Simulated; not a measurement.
RbCl, DFT, LDA, PAW with the program's default frozen-core files, scalar-relativistic, run on 1 thread of Arm Neoverse V1 on a shared host.

The cell is COD entry 1011313, as deposited and not checked against the literature; nothing was relaxed. The listed cell was then made from it by scaling, straining or moving an atom.

Command: `dft run input.yaml --threads 1 --pin off --max-ram 3072MiB --backend cpu --events-out ev --progress --plain --runs-dir out`

```yaml
crystal:
  lattice:
    - [3.742, 0.0, 0.0]
    - [0.0, 3.742, 0.0]
    - [0.0, 0.0, 3.66716]
  atoms:
    - { symbol: Rb, position: [0.0, 0.0, 0.0] }
    - { symbol: Cl, position: [0.5, 0.5, 0.5] }
kpoints:
  mp_grid: { grid: [7, 7, 7] }
scf:
  occupations: { method: fermi_dirac, width: 0.02 }
hamiltonian:
  xc: lda
  pseudopotentials: { kind: paw }
output:
  forces: true
  stress: true
  eigenvalues: true
  efg: { contact_densities: true }
```

Question: How large is the problem that the program sets up?

Answer: 40 irreducible k-points, 1013 plane waves at Γ, 12 bands.

Question: About how long does it take, and how much memory does it use?

Answer: 3.3 s of wall time for 6 SCF iterations, with a peak of 0.32 GiB. Times on shared machines scatter by tens of per cent.

Question: And the same cell and mesh by crystal-made all-electron datasets, asked for forces, stress, eigenvalues, efg, on the same hardware?

Answer: 3.6 s, peak memory 0.35 GiB.
